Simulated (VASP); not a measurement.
YTlS2 under changes of volume

One of the cells (25.674 Å³/atom); the others are scaled copies at fixed shape and fractional positions:

```xyz
4
Lattice="1.9964 1.1526 7.4380 -1.9964 1.1526 7.4380 0.0000 -2.3053 7.4380" Properties=species:S:1:pos:R:3 pbc="T T T"
Tl    0.0000    0.0000   11.1569
Y     0.0000    0.0000    0.0000
S     0.0000    0.0000    5.9608
S     0.0000    0.0000   16.3531
```

The cell comes from a database or a generator and needn't be the stable form of this composition.

```yaml
Program: VASP 6.6.1
Functional: PBE
Potentials_or_basis: VASP PAW PBE potentials, release 64 (Tl_d, Y_sv, S)
Cutoff: 520 eV
k_mesh: 8 × 8 × 8
Occupations: fermi-dirac, width 0.05 eV
Spin: no spin polarisation
```

```csv
volume (Å³/atom),energy over the lowest point (meV/atom),pressure (GPa),gap on the mesh (eV),largest force (eV/Å)
24.626,23.99,4.5,1.40,0.325
25.150,?,?,?,?
25.674,3.66,1.7,1.48,0.094
26.722,0.00,-0.6,1.55,0.107
27.246,3.43,-1.6,1.58,0.198
```

Q: What does the run at 25.150 Å³/atom give?

A: Energy over the lowest point 11.52 meV/atom; pressure 3.0 GPa; gap on the mesh 1.44 eV; largest force 0.205 eV/Å.

Worked out: A Birch-Murnaghan fit of order 2 (a polynomial in V^(-2/3)) to the other rows has its minimum at 26.45 Å³/atom with B0 = V·E''(V) = 55 GPa at fixed shape and positions, which overstates the stiffness. It gives 11.53 meV/atom at 25.150 Å³/atom, against the run's 11.52, and -dE/dV = 3.1 GPa, against 3.0. A straight line through the other rows of the gap, of slope 1.79 eV per unit of ln V, gives 1.44 eV, against the run's 1.44.

Energies are extrapolated to zero smearing.

Caveats: spin-orbit coupling is left out, which as a rule narrows the gap of such compounds by several tenths of an eV.

A mesh can miss the band edges.

Cost: 5 timed runs behind this (PBE equation of state; inputs of 4 atoms) took 6.2 to 11 min of wall time each (median 6.8 min), on one MPI rank of Intel Xeon Platinum 8559C (Emerald Rapids). Launch command: `mpirun -np 1 vasp_std > vasp.out`. The hosts were shared, so the times are rough.
